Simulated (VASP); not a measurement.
Crystal: WO2.

```
W O
1.0
     2.67653    0.00000   -0.01190
     0.00000    4.96778    0.00000
    -2.65486    0.00000    4.97461
W O
2 4
Direct
  0.00000 0.50000 0.00000
  0.00000 0.00000 0.50000
  0.72007 0.71936 0.21995
  0.27993 0.21936 0.28005
  0.27993 0.28064 0.78005
  0.72007 0.78064 0.71995
```

The cell comes from a database or a generator and needn't be the stable form of this composition.

Base run:

| Quantity | Value |
| --- | --- |
| Program | VASP 6.6.1 |
| Functional | PBEsol |
| Potentials or basis | VASP PAW PBE potentials, release 64 (W_sv, O_h) |
| Cutoff | 900 eV |
| k mesh | 14 × 8 × 8 |
| Occupations | gaussian, width 0.1 eV |
| Spin | no spin polarisation |

Its results: band gap on the k mesh none (metal or under the smearing width); pressure -0.5 GPa; largest force 0.003 eV/Å.

Question: The run is repeated on the same cell with these changes: potentials or basis from VASP PAW PBE potentials, release 64 (W_sv, O_h) to VASP PAW PBE potentials, release 64 (W_sv, O); cutoff from 900 eV to 520 eV; occupations from gaussian, width 0.1 eV to gaussian, width 0.5 eV. What comes out?

Answer: Band gap on the k mesh none (metal or under the smearing width); pressure 0.6 GPa; largest force 0.014 eV/Å.

Caveats: the PAW data sets were made with another functional, which shifts forces and pressure a little; the cutoff is under 1.25 times the usual one of these potentials, so pressure, stress and relaxed cells hold a basis-set (Pulay) error (some runs).

Timing: of two timed runs behind this (PBEsol single point; inputs of 6 atoms), the shorter took 4.6 min of wall time and the longer 9.7 min, on one MPI rank of Intel Xeon 6975P-C (Granite Rapids). Launch command: `mpirun -np 1 vasp_std > vasp.out`. The hosts were shared, so the times are rough.
